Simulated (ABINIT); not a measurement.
## BiO: relaxation of cell and atoms with PBEsol

Crystal: BiO.

```
Bi O
1.0
     1.99990    1.15464    3.12233
    -1.99990    1.15464    3.12233
     0.00000   -2.30928    3.12233
Bi O
1 1
Direct
  0.00727 0.00727 0.00727
  0.26773 0.26773 0.26773
```

The cell comes from a database or a generator and needn't be the stable form of this composition.

```yaml
Program: ABINIT 10.8.3 (patched build)
Task: relaxation of cell and atoms
Functional: PBEsol
Potentials_or_basis: PseudoDojo NC SR PBEsol v0.4.1 standard
Cutoff: 1143 eV
k_mesh: 6 × 6 × 6
Occupations: fermi-dirac, width 0.05 eV
Spin: no spin polarisation
Cell_freedom_optcell: 2
Optimiser_ionmov: 2
Cutoff_smearing_ecutsm_Ha: 0.5
Force_stop_Ha/bohr: 2e-05
```

```
Relaxed volume                         : 21.02 Å³/atom
Relaxed cell                           : a = 3.903 Å, b = 3.903 Å, c = 3.903 Å, α = 60.00°, β = 60.00°, γ = 60.00°
Space group after relaxing (to 0.05 Å) : F-43m (No. 216)
Energy gained by relaxing              : 6.3 meV/atom
Ionic steps                            : 18
Pressure after relaxing                : 0.0 GPa
Band gap on the k mesh                 : none (metal or under the smearing width)
```

Step by step:
```
step  energy change (eV)  largest force (eV/Å)  pressure (GPa)  volume (Å³)
   1              0.0000                0.0695           -2.52        43.26
   2             -0.0047                0.0643           -1.92        42.93
   3             -0.0110                0.0425            0.13        41.88
   4             -0.0111                0.0414            0.03        41.93
   5             -0.0112                0.0350           -0.08        41.99
   6             -0.0113                0.0211           -0.14        42.03
   7             -0.0114                0.0083           -0.09        42.01
   8             -0.0114                0.0040           -0.02        41.97
   9             -0.0114                0.0032            0.03        41.95
  10             -0.0114                0.0027            0.11        41.92
  11             -0.0115                0.0021            0.22        41.87
  12             -0.0117                0.0007            0.38        41.82
  13             -0.0120                0.0016            0.49        41.79
  14             -0.0123                0.0023            0.38        41.85
  15             -0.0125                0.0018            0.10        41.99
  16             -0.0125                0.0006            0.02        42.02
  17             -0.0125                0.0004           -0.01        42.04
  18             -0.0125                0.0001            0.00        42.04
```

Final structure:
```
Bi O
1.0
     1.95151    1.12671    3.18653
    -1.95151    1.12671    3.18653
     0.00000   -2.25342    3.18653
Bi O
1 1
Cartesian
  0.0000 0.0000 0.1194
  0.0000 0.0000 2.5095
```

Wall time 24 min on 1 thread of Intel(R) Xeon(R) Platinum 8375C CPU @ 2.90GHz (Ice Lake), on a shared host, peak memory 0.12 GiB.

Caveat: spin-orbit coupling is left out, which moves the levels of the heavy elements; an odd number of electrons without spin polarisation forces a metal; a magnetic or distorted state may lie lower.
